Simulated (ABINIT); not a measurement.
Crystal: SiO2.

```
Si O
1.0
     4.23317    0.00000    0.00000
     0.00000    4.23317    0.00000
     0.00000    0.00000    2.69349
Si O
2 4
Direct
  0.00000 0.00000 0.00000
  0.50000 0.50000 0.50000
  0.80684 0.19316 0.50000
  0.30684 0.30684 0.00000
  0.19316 0.80684 0.50000
  0.69316 0.69316 0.00000
```

The cell comes from a database or a generator and needn't be the stable form of this composition.

Base run:

* Program: ABINIT 10.8.3 (patched build)
* Functional: PBE
* Potentials or basis: JTH PAW PBE v2.0
* Cutoff: 626 eV
* k mesh: 6 × 6 × 10
* Occupations: fermi-dirac, width 0.05 eV
* Spin: no spin polarisation

Its results: band gap on the k mesh 4.99 eV, direct; pressure -2.4 GPa; largest force 0.068 eV/Å.

Task: The run is repeated on the same cell with these changes: functional from PBE to PBEsol. What comes out?

Result: Band gap on the k mesh 4.95 eV, direct; pressure -8.8 GPa; largest force 0.091 eV/Å.

PBEsol binds more tightly than PBE, so the same cell stands under less pressure.

Caveats: the PAW data sets were made with another functional, which shifts forces and pressure a little (some runs).

Not every run made on this cell is shown here.

Wall times with 6 atoms in the input: PBE single point, 82 s on one thread of Arm Neoverse V1; PBEsol band structure, 1.7 min on one thread of Intel Xeon 6975P-C (Granite Rapids). Launch command: `abinit run.abi > log 2>&1`. The times give a sense of scale, and aren't a controlled comparison. The hosts were shared with other jobs, which can slow a run.
